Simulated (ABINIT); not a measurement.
# Cr2B (I4/mcm) in ABINIT: single point with PBEsol

Aim: the single point of Cr2B with PBEsol.

Everything below comes from runs of ABINIT 10.8.3 (patched build). Logs are shortened: lines on timing, memory, paths and dates and some standing lists are left out, and cuts for length are marked. The log counts tension as positive stress, the text compression.

### Step 1. Starting point

It takes space group I4/mcm (No. 140, tetragonal). Conventional cell: a = 5.185 Å, b = 5.185 Å, c = 4.316 Å, α = 90.00°, β = 90.00°, γ = 90.00°. Cr (site symmetry m2m) is surrounded by 4 B at 2.21 Å and 3 Cr at 2.45 to 2.48 Å. Around B (site symmetry 422) lie 2 B at 2.16 Å and 8 Cr at 2.21 Å.

### Step 2. Single point, PBEsol, collinear spin, ferromagnetic start

Input file run.abi:

```
pp_dirpath "./"
pseudos "Cr.GGA_PBE-JTH.xml, B.GGA_PBE-JTH.xml"

acell 8.039463631 8.039463631 8.039463631
rprim
    -0.6093833125     0.6093833125     0.5072513745
     0.6093833125    -0.6093833125     0.5072513745
     0.6093833125     0.6093833125    -0.5072513745
ntypat 2
znucl 24 5
natom 6
typat 1 1 1 1 2 2
xred
     0.8330000000     0.6670000000     0.5000000000
     0.3330000000     0.8330000000     0.1660000000
     0.1670000000     0.3330000000     0.5000000000
     0.6670000000     0.1670000000     0.8340000000
     0.7500000000     0.7500000000     0.0000000000
     0.2500000000     0.2500000000     0.0000000000

ecut 625.861884 eV
pawecutdg 45.0
pawxcdev 0

kptopt 1
ngkpt 8 8 8
nshiftk 1
shiftk 0.0 0.0 0.0

ixc -116133

nband 41
occopt 3
tsmear 0.05 eV

nsppol 2
spinat
     0.0000000000     0.0000000000     5.0000000000
     0.0000000000     0.0000000000     5.0000000000
     0.0000000000     0.0000000000     5.0000000000
     0.0000000000     0.0000000000     5.0000000000
     0.0000000000     0.0000000000     0.0000000000
     0.0000000000     0.0000000000     0.0000000000

nstep 100
tolvrs 1.0e-9

iomode 3
prtwf 0
prtden 0
prteig 0
prtebands 0
```

Potentials or basis: JTH PAW PBE v2.0.

Started as:

```sh
mpirun --bind-to none -np 4 abinit run.abi > log 2>&1
```

run.abo:

```text
.Version 10.8.3 of ABINIT
 Symmetries : space group I4/m c m (#140); Bravais tI (body-center tetrag.)
================================================================================
 Values of the parameters that define the memory need of the present run
     intxc =       0    ionmov =       0      iscf =      17    lmnmax =      18
     lnmax =       6     mgfft =      36  mpssoang =       3    mqgrid =    3001
     natom =       6  nloc_mem =       2    nspden =       2   nspinor =       1
    nsppol =       2      nsym =      16    n1xccc =       1    ntypat =       2
    occopt =       3   xclevel =       2
       mpw =        2076          nfft =       46656          nkpt =          59
Pmy_natom=         2
 PAW method is used; the additional fine FFT grid is defined by:
   mgfftf=        50    nfftf =    125000
================================================================================
================================================================================

--------------------------------------------------------------------------------
------------- Echo of variables that govern the present computation ------------
--------------------------------------------------------------------------------
 -outvars: echo values of preprocessed input variables --------
            acell      8.0394636310E+00  8.0394636310E+00  8.0394636310E+00 Bohr
              amu      5.19961000E+01  1.08110000E+01
             ecut      2.30000000E+01 Hartree
                       outvar_i_n : Printing only first  50 k-points.
              ixc     -116133
                       outvar_i_n : Printing only first  50 k-points.
         kptrlatt        8    0    0      0    8    0      0    0    8
          kptrlen      6.43157090E+01
            natom           6
            nband          41
            ngfft          36      36      36
          ngfftdg          50      50      50
             nkpt          59
           nspden           2
           nsppol           2
            nstep         100
             nsym          16
           ntypat           2
                       prtocc : prtvol=0, do not print more k-points.
                       1.000000  1.000000  1.000000  1.000000  1.000000  1.000000
                       1.000000  1.000000  1.000000  1.000000  1.000000  1.000000
                       1.000000  1.000000  1.000000  1.000000  1.000000  1.000000
                       1.000000  1.000000  1.000000  1.000000  1.000000  1.000000
                       1.000000  1.000000  1.000000  1.000000  1.000000  1.000000
                       1.000000  0.000000  0.000000  0.000000  0.000000  0.000000
                       0.000000  0.000000  0.000000  0.000000  0.000000
                       1.000000  1.000000  1.000000  1.000000  1.000000  1.000000
                       1.000000  1.000000  1.000000  1.000000  1.000000  1.000000
                       1.000000  1.000000  1.000000  1.000000  1.000000  1.000000
                       1.000000  1.000000  1.000000  1.000000  1.000000  1.000000
                       1.000000  1.000000  1.000000  1.000000  1.000000  1.000000
                       1.000000  0.000000  0.000000  0.000000  0.000000  0.000000
                       0.000000  0.000000  0.000000  0.000000  0.000000
                       1.000000  1.000000  1.000000  1.000000  1.000000  1.000000
                       1.000000  1.000000  1.000000  1.000000  1.000000  1.000000
                       1.000000  1.000000  1.000000  1.000000  1.000000  1.000000
[... 318 lines left out ...]
                       0.000000  0.000000  0.000000  0.000000  0.000000
                       1.000000  1.000000  1.000000  1.000000  1.000000  1.000000
                       1.000000  1.000000  1.000000  1.000000  1.000000  1.000000
                       1.000000  1.000000  1.000000  1.000000  1.000000  1.000000
                       1.000000  1.000000  1.000000  1.000000  1.000000  1.000000
                       1.000000  1.000000  1.000000  1.000000  1.000000  1.000000
                       1.000000  0.000000  0.000000  0.000000  0.000000  0.000000
                       0.000000  0.000000  0.000000  0.000000  0.000000
                       1.000000  1.000000  1.000000  1.000000  1.000000  1.000000
                       1.000000  1.000000  1.000000  1.000000  1.000000  1.000000
                       1.000000  1.000000  1.000000  1.000000  1.000000  1.000000
                       1.000000  1.000000  1.000000  1.000000  1.000000  1.000000
                       1.000000  1.000000  1.000000  1.000000  1.000000  1.000000
                       1.000000  0.000000  0.000000  0.000000  0.000000  0.000000
                       0.000000  0.000000  0.000000  0.000000  0.000000
                       prtocc : prtvol=0, do not print more k-points.
           occopt           3
        pawecutdg      4.50000000E+01 Hartree
         pawxcdev           0
           prtden           0
        prtebands           0
           prteig           0
            prtwf           0
[... 213 lines left out ...]
    5     -0.00000000000000    -0.00000000000000    -0.00000000000000
    6     -0.00000000000000    -0.00000000000000    -0.00000000000000
 frms,max,avg= 4.6768254E-04 7.0152381E-04   0.000E+00  0.000E+00  0.000E+00 h/b

 cartesian forces (eV/Angstrom) at end:
    1     -0.03607380482339     0.03607380482339     0.00000000000000
    2      0.03607380482339     0.03607380482339     0.00000000000000
    3      0.03607380482339    -0.03607380482339    -0.00000000000000
    4     -0.03607380482339    -0.03607380482339    -0.00000000000000
    5     -0.00000000000000    -0.00000000000000    -0.00000000000000
    6     -0.00000000000000    -0.00000000000000    -0.00000000000000
 frms,max,avg= 2.4049203E-02 3.6073805E-02   0.000E+00  0.000E+00  0.000E+00 e/A
 length scales=  8.039463631000  8.039463631000  8.039463631000 bohr
              =  4.254300938523  4.254300938523  4.254300938523 angstroms
 Fermi (or HOMO) energy (hartree) =   0.37668   Average Vxc (hartree)=  -0.48723
 Magnetization (Bohr magneton)=  2.39212231E-05
 Total spin up =  3.10000120E+01   Total spin down =  3.09999880E+01
 Eigenvalues (hartree) for nkpt=  59  k points, SPIN UP:
 kpt#   1, nband= 41, wtk=  0.00195, kpt=  0.0000  0.0000  0.0000 (reduced coord)
  -2.25396   -2.25022   -2.24727   -2.24727   -1.20721   -1.20721   -1.20678   -1.20678
  -1.20676   -1.20382   -1.20232   -1.19873   -1.19581   -1.18855   -1.18756   -1.18756
  -0.04496    0.15042    0.21924    0.22707    0.24249    0.24249    0.27237    0.28156
   0.28156    0.28699    0.28699    0.30734    0.35107    0.35861    0.37428    0.38550
   0.38550    0.40010    0.42200    0.42200    0.44369    0.48114    0.50892    0.50892
   0.54655
      occupation numbers for kpt#   1
   1.00000    1.00000    1.00000    1.00000    1.00000    1.00000    1.00000    1.00000
   1.00000    1.00000    1.00000    1.00000    1.00000    1.00000    1.00000    1.00000
   1.00000    1.00000    1.00000    1.00000    1.00000    1.00000    1.00000    1.00000
   1.00000    1.00000    1.00000    1.00000    1.00000    0.99995    0.78612    0.00816
   0.00816    0.00000    0.00000    0.00000    0.00000    0.00000    0.00000    0.00000
   0.00000
 prteigrs : prtvol=0 or 1, do not print more k-points.

 Eigenvalues (hartree) for nkpt=  59  k points, SPIN DOWN:
 kpt#   1, nband= 41, wtk=  0.00195, kpt=  0.0000  0.0000  0.0000 (reduced coord)
  -2.25396   -2.25022   -2.24727   -2.24727   -1.20721   -1.20721   -1.20678   -1.20678
  -1.20676   -1.20382   -1.20232   -1.19873   -1.19581   -1.18855   -1.18756   -1.18756
  -0.04496    0.15042    0.21924    0.22707    0.24249    0.24249    0.27237    0.28156
   0.28156    0.28699    0.28699    0.30734    0.35107    0.35861    0.37428    0.38550
   0.38550    0.40010    0.42200    0.42200    0.44369    0.48114    0.50892    0.50892
   0.54655
      occupation numbers for kpt#   1
   1.00000    1.00000    1.00000    1.00000    1.00000    1.00000    1.00000    1.00000
   1.00000    1.00000    1.00000    1.00000    1.00000    1.00000    1.00000    1.00000
   1.00000    1.00000    1.00000    1.00000    1.00000    1.00000    1.00000    1.00000
   1.00000    1.00000    1.00000    1.00000    1.00000    0.99995    0.78608    0.00816
   0.00816    0.00000    0.00000    0.00000    0.00000    0.00000    0.00000    0.00000
   0.00000
 prteigrs : prtvol=0 or 1, do not print more k-points.

--- !EnergyTerms
iteration_state     : {dtset: 1, }
comment             : Components of total free energy in Hartree
kinetic             :  6.35201380949698E+01
hartree             :  7.16034439245138E+01
xc                  : -2.09112186812799E+01
Ewald energy        : -2.63629177092286E+02
psp_core            :  1.84400424075711E+01
local_psp           : -2.03616696360275E+02
PAW spherical_terms : -2.06147707547204E+01
internal            : -3.55208238461507E+02
'-kT*entropy'       : -1.75882349596221E-03
total_energy        : -3.55209997285003E+02
total_energy_eV     : -9.66575643455607E+03
...

--- !EnergyTermsDC
iteration_state     : {dtset: 1, }
comment             : '"Double-counting" decomposition of free energy'
band_energy         : -3.91482030702459E+01
Ewald energy        : -2.63629177092286E+02
psp_core            :  1.84400424075711E+01
xc_dc               : -6.52946853276296E+01
PAW spherical_terms : -5.57621601746913E+00
internal            : -3.55208239100060E+02
'-kT*entropy'       : -1.75882349596221E-03
total_energy_dc     : -3.55209997923556E+02
total_energy_dc_eV  : -9.66575645193199E+03
...

--- !EnergyTermsWithPAWCore
iteration_state     : {dtset: 1, }
comment             : 'Components of total free energy, including PAW core contributions'
Total energy        : -4.24885361718148E+03
Total energy DC     : -4.24885361782003E+03
Total energy (eV)   : -1.15617196879759E+05
Total energy DC (eV): -1.15617196897135E+05
...

 Cartesian components of stress tensor (hartree/bohr^3)
  sigma(1 1)=  5.50944598E-04  sigma(3 2)=  0.00000000E+00
  sigma(2 2)=  5.50944598E-04  sigma(3 1)=  0.00000000E+00
  sigma(3 3)=  5.45880248E-04  sigma(2 1)=  0.00000000E+00

-Cartesian components of stress tensor (GPa)         [Pressure= -1.6160E+01 GPa]
- sigma(1 1)=  1.62093497E+01  sigma(3 2)=  0.00000000E+00
- sigma(2 2)=  1.62093497E+01  sigma(3 1)=  0.00000000E+00
- sigma(3 3)=  1.60603514E+01  sigma(2 1)=  0.00000000E+00

== END DATASET(S) ==============================================================
================================================================================

 -outvars: echo values of variables after computation  --------
            acell      8.0394636310E+00  8.0394636310E+00  8.0394636310E+00 Bohr
           etotal     -3.5520999792E+02
            fcart     -7.0152381204E-04  7.0152381204E-04  2.0396748180E-20
                       7.0152381204E-04  7.0152381204E-04  2.7101489323E-20
                       7.0152381204E-04 -7.0152381204E-04 -2.0673470530E-20
                      -7.0152381204E-04 -7.0152381204E-04 -2.6548044624E-20
                      -1.8070036208E-20 -1.8070036208E-20 -1.3836117444E-22
                      -1.8070036207E-20 -1.8070036208E-20 -1.3836117444E-22
            rprim     -6.0938331250E-01  6.0938331250E-01  5.0725137450E-01
                       6.0938331250E-01 -6.0938331250E-01  5.0725137450E-01
                       6.0938331250E-01  6.0938331250E-01 -5.0725137450E-01
           strten      5.5094459755E-04  5.5094459755E-04  5.4588024822E-04
                       0.0000000000E+00  0.0000000000E+00  0.0000000000E+00
           xangst      8.6589499943E-01  1.7266049989E+00  2.1579999986E+00
                       1.7266049989E+00 -8.6589499943E-01  2.1579999986E+00
                       1.7266049989E+00  8.6589499943E-01 -4.5842392578E-18
                       8.6589499943E-01  3.4583949977E+00  1.3122467337E-16
                       5.9142736953E-18  1.3526930371E-16  3.2369999979E+00
                      -2.2014018680E-17  6.9075211149E-17  1.0789999993E+00
             xred      8.3300000000E-01  6.6700000000E-01  5.0000000000E-01
                       3.3300000000E-01  8.3300000000E-01  1.6600000000E-01
                       1.6700000000E-01  3.3300000000E-01  5.0000000000E-01
                       6.6700000000E-01  1.6700000000E-01  8.3400000000E-01
                       7.5000000000E-01  7.5000000000E-01  2.7229233847E-17
                       2.5000000000E-01  2.5000000000E-01  9.0764112825E-18
 Calculation completed.
```

Run time: 13 min. Hardware: 4 MPI ranks of Intel Xeon at 2.50GHz (Skylake/Cascade Lake), shared host; peak memory 0.84 GiB.

What came out:

* Free energy: -9665.7565 eV
* Pressure: -16.2 GPa
* Largest force: 0.051 eV/Å
* Band gap on the k mesh: none (metal or under the smearing width)
* Net moment: 0.00 μB per cell
* Valence electrons inside the program's atomic spheres: Cr 12.19; B 1.79

Forces on the atoms (eV/Å):
```
Cr  -0.036  0.036  0.000
Cr   0.036  0.036  0.000
Cr   0.036 -0.036  0.000
Cr  -0.036 -0.036  0.000
B    0.000  0.000  0.000
B    0.000  0.000  0.000
```

Levels at points of the mesh, in eV from the Fermi level:
Spin up:
```tsv
k point	band 29	band 30	band 31	band 32	band 33	band 34
(0.00, 0.00, 0.00)	-0.70	-0.49	-0.07	0.24	0.24	0.64
(0.50, 0.00, 0.00)	-1.12	-1.12	0.20	0.20	1.10	1.10
(0.50, 0.50, 0.00)	-0.57	-0.47	-0.28	0.20	0.21	0.50
(0.50, 0.50, 0.50)	-1.17	-1.05	-0.55	-0.06	0.28	0.28
```
Spin down:
```tsv
k point	band 27	band 28	band 29	band 30	band 31	band 32	band 33	band 34	band 35	band 36
(0.00, 0.00, 0.00)	-2.44	-1.89	-0.70	-0.49	-0.07	0.24	0.24	0.64	1.23	1.23
(0.50, 0.00, 0.00)	-1.89	-1.89	-1.12	-1.12	0.20	0.20	1.10	1.10	1.31	1.31
(0.50, 0.50, 0.00)	-2.09	-1.54	-0.57	-0.47	-0.28	0.20	0.21	0.50	1.27	1.71
(0.50, 0.50, 0.50)	-1.22	-1.17	-1.17	-1.05	-0.55	-0.06	0.28	0.28	0.99	1.57
```

Caveat: the starting moments collapsed, and a magnetic state may lie lower; the PAW data sets were made with another functional, which shifts forces and pressure a little.

### Step 3. The reference run

An earlier run on the cell as given: functional PBEsol; potentials or basis JTH PAW PBE v2.0; cutoff 626 eV; k mesh 8 × 8 × 8; occupations fermi-dirac, width 0.05 eV; collinear spin, ferromagnetic start; starting moments [3.0, 3.0, 3.0, 3.0, 0.0, 0.0] μB.

* Pressure: -16.2 GPa
* Largest force: 0.051 eV/Å
* Band gap on the k mesh: none (metal or under the smearing width)
* Net moment: 0.00 μB per cell
* Valence electrons inside the program's atomic spheres: Cr 12.19; B 1.79
